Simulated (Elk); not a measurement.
The system is PbF2 (Fluorocronite).

```xyz
3
Lattice="0.0000 2.9637 2.9637 2.9637 0.0000 2.9637 2.9637 2.9637 0.0000" Properties=species:S:1:pos:R:3 pbc="T T T"
Pb    0.0000    0.0000    0.0000
F     4.4455    4.4455    4.4455
F     1.4818    1.4818    1.4818
```

Base run:

| Quantity | Value |
| --- | --- |
| Program | Elk 11.2.3 (patched build) |
| Functional | PBEsol |
| Potentials or basis | APW+lo |
| rgkmax | 8 |
| k mesh | 8 × 8 × 8 |
| Occupations | fermi-dirac, width 0.05 eV |
| Spin | no spin polarisation |

Its results: band gap on the k mesh 4.31 eV, indirect (least direct gap 4.46 eV).

**Question.** After a change of settings the same cell gave: band gap on the k mesh 5.83 eV, indirect (least direct gap 5.91 eV). Which change was it?
A. functional from PBEsol to TB-mBJ
B. functional from PBEsol to PBE; tasks from [0, 21] to [0]
C. functional from PBEsol to LDA

**Answer.** A.

Caveats: spin-orbit coupling is left out, which as a rule narrows the gap of such compounds by several tenths of an eV; this is a model potential without an energy functional, so only levels have meaning (some runs).

Not every run made on this cell is shown here.

Wall-clock times with 3 atoms in the input: LDA band structure, 9.2 s on 8 threads; PBEsol band structure, 9.8 s on 8 threads; PBE single point, 15 s on 4 threads; TB-mBJ band structure, 61 s on 8 threads. They ran on AMD EPYC 7R13 (Zen 3) or Arm Neoverse V1. The times give a sense of scale, and aren't a controlled comparison. The hosts were shared, so the times are rough.
